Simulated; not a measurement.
## Ni under changes of volume

One of the cells (10.569 Å³/atom); the others are scaled copies at fixed shape and fractional positions:

```xyz
2
Lattice="2.4480 0.0000 0.0000 -1.2240 2.1201 0.0000 0.0000 0.0000 4.0728" Properties=species:S:1:pos:R:3 pbc="T T T"
Ni    1.2240    0.7067    3.0546
Ni    0.0000    1.4134    1.0182
```

This isn't the form of Ni at room conditions, which is fcc.

- Program: an electronic-structure code
- Functional: r2SCAN
- Potentials or basis: all-electron LAPW, scalar-relativistic
- Cutoff: 323 eV (chosen from the basis error)
- Basis error allowed: 0.001 eV/atom
- k mesh: 12 × 12 × 7
- Occupations: fermi-dirac, width 0.05 eV
- Spin: collinear spin, ferromagnetic start
- Starting moments: [1.0, 1.0] μB

```tsv
volume (Å³/atom)	energy over the lowest point (meV/atom)	pressure (GPa)	moment (μB per cell)
9.935	26.50	14.8	1.43
10.146	10.86	9.1	1.44
10.357	2.36	4.0	1.46
10.569	0.00	-0.4	1.48
10.780	3.03	-4.3	1.50
10.992	10.74	-7.7	1.53
11.203	?	?	?
```

Question: What does the run at 11.203 Å³/atom give?

Answer: Energy over the lowest point 22.72 meV/atom; pressure -10.8 GPa; moment 1.55 μB per cell.

Worked out: A Birch-Murnaghan fit of order 3 (a polynomial in V^(-2/3)) to the other rows has its minimum at 10.55 Å³/atom with B0 = V·E''(V) = 205 GPa and B' = 6.1 at fixed shape and positions, which overstates the stiffness. It gives 22.42 meV/atom at 11.203 Å³/atom, against the run's 22.72, and -dE/dV = -10.2 GPa, against -10.8. A straight line through the other rows of the moment, of slope 0.0946 μB per Å³/atom, extrapolates to 1.54 μB, against the run's 1.55.

Energies are extrapolated to zero smearing.

Cost: 7 timed runs behind this (r2SCAN single point; inputs of 2 atoms) took 62 to 92 s of wall time each (median 84 s), on 2 threads of AMD EPYC 7R43 (Zen 3). Launch command: `dft run input.yaml --threads 2 --pin off --max-ram 6144MiB --backend cpu --events-out ev --progress --plain --runs-dir out`. The hosts were shared, so the times are rough. The program was a development build.
